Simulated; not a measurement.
This script for a band structure of Th2N3, space group P-3m1 with the program, Python API holds a mistake.

The script reads `th2n3.extxyz`:
```text
5
Lattice="3.8855 0.0 0.0 -1.94275 3.36494171 0.0 0.0 0.0 6.1846" Properties=species:S:1:pos:R:3 pbc="T T T"
Th   -0.00000000    2.24329447    1.49469413
Th    1.94275000    1.12164724    4.68990587
N     0.00000000    0.00000000    0.00000000
N    -0.00000000    2.24329447    4.01832016
N     1.94275000    1.12164724    2.16627984
```

`th2n3.py`
```python
'''Bands of Th2N3 along a path through the zone.'''

import dft
import numpy as np


def main() -> None:
    th2n3 = dft.Crystal.from_extxyz('th2n3.extxyz')

    # high-symmetry points in fractions of the reciprocal vectors
    path = [
        ('G', (0.0, 0.0, 0.0)),
        ('M', (0.5, 0.0, 0.0)),
        ('K', (0.33333, 0.33333, 0.0)),
        ('G', (0.0, 0.0, 0.0)),
        ('A', (0.0, 0.0, 0.5)),
    ]
    job = (
        th2n3.calculation()
        .occupations('fixed')
        .functional('PBE')
        .pseudopotentials('paw')
        .kpoints(mesh=(7, 7, 4))
        .basis(550)
        .scf(max_iterations=50)
        .band_structure([point for _, point in path], intervals=6)
        .scf(extra_bands=6)
    )
    res = job.run(threads=1, pin='off')
    summary = res.report

    n_atoms = len(summary['lattice']['sites'])
    print('F =', round(summary['free_energy_ev'], 4), 'eV for', n_atoms, 'atoms')
    print('E(sigma -> 0) =', round(summary['energy_sigma0_ev'], 4), 'eV, TS =', round(summary['entropy_ts_ev'], 5), 'eV')
    print('closed by', summary['closed_by'], 'after', summary['n_iterations'], 'iterations')

    bands = res.band_structure()
    fermi = bands.fermi_energy_ev
    for spin, channel in enumerate(bands.channels):
        print('channel', spin, '- computed levels within 4 eV of the Fermi level')
        for i, (label, _) in enumerate(path):
            levels = channel.eigenvalues_ev[i * 6] - fermi
            print(f'  {label:3s}', ' '.join(f'{e:7.3f}' for e in levels if abs(e) < 4))


if __name__ == '__main__':
    main()
```

```console
$ python th2n3.py
Traceback (most recent call last):
  File "th2n3.py", line 47, in <module>
    main()
    ~~~~^^
  File "th2n3.py", line 29, in main
    res = job.run(threads=1, pin='off')
  ...
dft.RefusalError: inconsistent input (scf.occupations.method, magnetization): a σ = 0 step fill (method: fixed, or a smearing width below the step floor) cannot realise an odd electron count (39) without a locked total moment — the per-k integer fill puts the same N_el/2 bands in each spin channel; set magnetization.spin_polarized: true with magnetization.spin_locking.lock_magnetization: hard and an odd magnetization.initial_magnetization (the unpaired electron then fills one channel), or use a smearing method with a finite width, such as fermi_dirac
```
(Library frames cut from the traceback.)

Find the fault and give the corrected script.

The fault: fixed occupations with an odd electron count and no spin, which leaves one band half filled. Mended:

```diff
--- before
+++ after
@@ -19,3 +19,3 @@
         th2n3.calculation()
-        .occupations('fixed')
+        .occupations(dft.OccupationsMethod.FERMI_DIRAC, width=0.05)
         .functional('PBE')
```

The mended script runs so:

```console
$ python th2n3.py
F = -27625.9954 eV for 5 atoms
E(sigma -> 0) = -27625.9807 eV, TS = 0.02941 eV
closed by deck_thresholds after 8 iterations
channel 0 - computed levels within 4 eV of the Fermi level
  G    -2.962  -2.962  -2.495  -2.495  -2.420  -2.344  -0.553  -0.553  -0.037   2.918   3.124   3.124
  M    -2.858  -2.495  -2.431  -1.603  -0.838  -0.480  -0.442  -0.349  -0.171   2.426   3.451
  K    -2.151  -2.151  -1.700  -1.509  -1.509  -1.042  -0.970  -0.970   0.450   2.760   3.490   3.490   3.847
  G    -2.962  -2.962  -2.495  -2.495  -2.420  -2.344  -0.553  -0.553  -0.037   2.918   3.124   3.124
  A    -3.270  -3.270  -3.158  -2.210  -2.210  -1.293  -0.956  -0.422  -0.422   3.321   3.321   3.469   3.787
```

Reading the output:
- Absolute energies stand on the zero of these potentials, so only differences at equal settings mean something. A total without «per atom» is that of the cell as typed.
- The computed bands are complete only to about 4.6 eV above the Fermi level.
- For a metal this k-point mesh is coarse: on a finer one energies can move by several to tens of meV an atom and pressures by half a GPa or more, differences at one mesh by less.
- The structure is a deposited one; some such entries were measured under pressure or heat, so a shift against it needn't be the functional's error alone.
- Gaps and levels are Kohn-Sham values on a finite set of k-points, without spin-orbit coupling.
- Wall time of the script: 16 s on 1 thread of Arm Neoverse N1 (shared host), peak memory 0.44 GiB.

(Lines on the test bed's own set-up are left out of the output.)
